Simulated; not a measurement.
Write the native input for the program that does the following.

```yaml
Task: single point
Functional: PBE
Potentials_or_basis: all-electron LAPW, scalar-relativistic
Cutoff: 90 eV (chosen from the basis error)
Basis_error_allowed: 0.001 eV/atom
k_mesh: 6 × 6 × 6
Occupations: gaussian, width 0.029 eV
Spin: no spin polarisation
```

The system is CsI.

```xyz
2
Lattice="4.5667 0.0000 0.0000 0.0000 4.5667 0.0000 0.0000 0.0000 4.5667" Properties=species:S:1:pos:R:3 pbc="T T T"
Cs    0.0000    0.0000    0.0000
I     2.2833    2.2833    2.2833
```

One way to write it, as run:

input.yaml

```yaml
crystal:
  lattice:
    - [4.5667, 0.0, 0.0]
    - [0.0, 4.5667, 0.0]
    - [0.0, 0.0, 4.5667]
  atoms:
    - { symbol: Cs, position: [0.0, 0.0, 0.0] }
    - { symbol: I, position: [0.5, 0.5, 0.5] }
kpoints:
  mp_grid: { grid: [6, 6, 6] }
scf:
  occupations: { method: gaussian, width: 0.029 }
hamiltonian:
  xc: pbe
  pseudopotentials: { kind: all_electron, lapw: { basis_error: 0.001 } }
output:
  forces: true
  stress: true
  eigenvalues: true
```

Potentials or basis: all-electron LAPW, scalar-relativistic.

Command:

```bash
$ dft run input.yaml --threads 1 --pin off --max-ram 3072MiB --backend cpu --events-out ev --progress --plain --runs-dir out
```

It gave:

```json
{
  "Pressure": "0.8 GPa",
  "Band gap on the k mesh": "3.89 eV, indirect (least direct gap 3.97 eV)"
}
```

Caveat: spin-orbit coupling is left out, which moves the levels of the heavy elements.

Run time: 3.4 s on 1 thread of Intel(R) Xeon(R) Platinum 8488C (Sapphire Rapids), with other jobs on the host, peak memory 0.3 GiB.
